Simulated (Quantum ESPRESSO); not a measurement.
A calculation with Quantum ESPRESSO 7.5 of AlBW (ASE script, structure typed inline):

The input run.py:

```python
import numpy as np
from ase.calculators.espresso import Espresso, EspressoProfile
from ase import Atoms

atoms = Atoms(['W', 'W', 'Al', 'Al', 'B', 'B'],
              cell=[[1.60298037, -6.95869978, 0.0], [1.60298037, 6.95869978, 0.0], [0.0, 0.0, 3.10444525]],
              scaled_positions=[[0.90958175, 0.09041825, 0.25], [0.09041825, 0.90958175, 0.75], [0.30013847, 0.69986153, 0.75], [0.69986153, 0.30013847, 0.25], [0.46548471, 0.53451529, 0.75], [0.53451529, 0.46548471, 0.25]],
              pbc=True)

input_data = {
    'control': {'calculation': 'scf', 'prefix': 'pwscf', 'outdir': './tmp', 'tprnfor': True, 'tstress': True, 'disk_io': 'nowf'},
    'system': {'ecutwfc': 55.0, 'ecutrho': 440.0, 'nbnd': 28, 'occupations': 'smearing', 'smearing': 'fd', 'degauss': 0.00367493},
    'electrons': {'conv_thr': 1.2e-09, 'electron_maxstep': 120, 'mixing_beta': 0.5},
}
pseudopotentials = {'B': 'b_pbe_v1.4.uspp.F.UPF', 'W': 'W_pbe_v1.2.uspp.F.UPF', 'Al': 'Al.pbe-n-kjpaw_psl.1.0.0.UPF'}
profile = EspressoProfile(command='mpirun -n 2 pw.x -nk 2', pseudo_dir='pseudo')
dft = Espresso(profile=profile, input_data=input_data, pseudopotentials=pseudopotentials, kpts=(9, 9, 9), koffset=(0, 0, 0))
atoms.calc = dft

print(f'energy {atoms.get_potential_energy():.8f} eV')
print('forces (eV/A)')
print(np.round(atoms.get_forces(), 6))
print('stress (eV/A^3, Voigt)')
print(np.round(atoms.get_stress(), 8))
print(f'Fermi level {dft.get_fermi_level():.4f} eV')
```

Potentials or basis: SSSP 1.3 efficiency PBE.

Launch:

```console
$ OMP_NUM_THREADS=1 python run.py
```

The cell comes from a database or a generator and needn't be the stable form of this composition.

Q: Write the same calculation in another form: native input, structure typed inline.

A: As run:

File pw.in:

```
&CONTROL
  calculation = 'scf'
  prefix = 'pwscf'
  outdir = './tmp'
  pseudo_dir = './pseudo'
  tprnfor = .true.
  tstress = .true.
  disk_io = 'low'
/
&SYSTEM
  ibrav = 0
  celldm(1) = 8
  nat = 6
  ntyp = 3
  ecutwfc = 55
  ecutrho = 440
  nbnd = 28
  occupations = 'smearing'
  smearing = 'fd'
  degauss = 0.00367493
/
&ELECTRONS
  conv_thr = 1.2d-09
  electron_maxstep = 120
  mixing_beta = 0.5
/
ATOMIC_SPECIES
W    183.8400 W_pbe_v1.2.uspp.F.UPF
Al    26.9815 Al.pbe-n-kjpaw_psl.1.0.0.UPF
B     10.8100 b_pbe_v1.4.uspp.F.UPF
CELL_PARAMETERS alat
  0.3786492353064  -1.6437545959617   0.0000000000000
  0.3786492353064   1.6437545959617   0.0000000000000
  0.0000000000000   0.0000000000000   0.7333189114244
ATOMIC_POSITIONS crystal
W      0.9095817500    0.0904182500    0.2500000000
W      0.0904182500    0.9095817500    0.7500000000
Al     0.3001384700    0.6998615300    0.7500000000
Al     0.6998615300    0.3001384700    0.2500000000
B      0.4654847100    0.5345152900    0.7500000000
B      0.5345152900    0.4654847100    0.2500000000
K_POINTS automatic
9 9 9 0 0 0
```

Contents of pp_density.in:

```
&INPUTPP
  prefix = 'pwscf'
  outdir = './tmp'
  filplot = 'density.dat'
  plot_num = 0
/
&PLOT
  nfile = 1
  filepp(1) = 'density.dat'
  iflag = 3
  output_format = 6
  fileout = 'density.cube'
/
```

pp_potential.in

```
&INPUTPP
  prefix = 'pwscf'
  outdir = './tmp'
  filplot = 'potential.dat'
  plot_num = 11
/
&PLOT
  nfile = 1
  filepp(1) = 'potential.dat'
  iflag = 3
  output_format = 6
  fileout = 'potential.cube'
/
```

Potentials or basis: SSSP 1.3 efficiency PBE.

Run with:

```sh
$ OMP_NUM_THREADS=1 mpirun -n 2 pw.x -nk 2 -in pw.in > pw.out
$ OMP_NUM_THREADS=1 mpirun -n 1 pp.x -in pp_density.in > pp_density.out
$ OMP_NUM_THREADS=1 mpirun -n 1 pp.x -in pp_potential.in > pp_potential.out
```

Both were run:

|  | ASE script, structure typed inline | native input, structure typed inline |
| --- | --- | --- |
| Pressure | 3.8 GPa | 3.8 GPa |
| Largest force | 0.093 eV/Å | 0.093 eV/Å |
| Band gap on the k mesh | none (metal or under the smearing width) | none (metal or under the smearing width) |

Keys that steer only the numerical path or the files written may differ.

Run times: of two timed runs behind this (PBE single point; inputs of 6 atoms), the shorter took 2.7 min of wall time and the longer 2.9 min, on 2 MPI ranks of Arm Neoverse V1. The hosts were shared with other jobs.
